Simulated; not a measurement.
Equilibrium volume of Y by functional

```cif
data_structure
_symmetry_space_group_name_H-M 'P 1'
_symmetry_Int_Tables_number 1
_cell_length_a 3.6091
_cell_length_b 3.6091
_cell_length_c 3.6091
_cell_angle_alpha 60.000
_cell_angle_beta 60.000
_cell_angle_gamma 60.000
_cell_volume 33.24
loop_
_atom_site_label
_atom_site_type_symbol
_atom_site_fract_x
_atom_site_fract_y
_atom_site_fract_z
_atom_site_occupancy
Y1 Y 0.00000 0.00000 0.00000 1
```

The runs use the primitive cell with vectors (0.000, 2.552, 2.552), (2.552, 0.000, 2.552), (2.552, 2.552, 0.000) Å, to which the k mesh refers.

The cell is the one relaxed in the Materials Project (mp-9), not relaxed further here; entries there can be hypothetical.

Spin polarisation is left out, and whether a magnetic state lies lower isn't shown here.

All-electron LAPW, scalar-relativistic.

Numerical set-up: a Γ-centred 12×12×12 k mesh, Fermi–Dirac smearing of 0.03 eV, basis error target 0.25 meV/atom, no spin polarisation.

With r²SCAN, a Birch–Murnaghan fit over five volumes gives V0 = 33.22 Å³/atom, B0 = 36.5 GPa and B0′ = 2.99. At the listed cell (33.24 Å³/atom) the functionals give these pressures:

```tsv
functional	P (GPa)
r²SCAN	-0.02
LDA	-4.51
PBEsol	-2.81
PBE	-0.93
```

Taking the stiffness at this cell, B = B0 + B0′P = 36.5 GPa, to hold for all functionals, estimate each one's zero-pressure volume for this shape.

Murnaghan's form from the cell, V0 = V (1 − B0′P/B)^(−1/B0′), gives PBEsol 31.02, PBE 32.44 Å³/atom, against 33.22 for r²SCAN; in length, PBEsol -2.3 %, PBE -0.8 % from r²SCAN. Each functional's own stiffness differs, by 20 to 30 % at times, and the shifts of volume are uncertain by as much. LDA lies too far from zero pressure for this estimate.

A second PBEsol run at V/V(cell) = 1.04 gives -3.99 GPa. Use both PBEsol points to improve its estimate.

The mean modulus over that step is −ΔP/Δln V = 30 GPa. A Murnaghan curve with the same B0′ through both points has B0 = 40 GPa and V0 = 30.75 Å³/atom, which replaces the first estimate of 31.02.

A second PBE run at V/V(cell) = 0.96 gives 0.66 GPa. Use both PBE points to improve its estimate.

The mean modulus over that step is −ΔP/Δln V = 39 GPa. A Murnaghan curve with the same B0′ through both points has B0 = 39 GPa and V0 = 32.44 Å³/atom, which confirms the first estimate of 32.44.

Timing: 10 timed runs behind this needed 4.3 to 8.8 s of wall time each (median 5.9 s), on one thread (processor not recorded). Launch command: `dft run input.yaml --threads 1 --pin off --max-ram 2048MiB --backend cpu --events-out ev --progress --plain --runs-dir out`. The program was a development build.
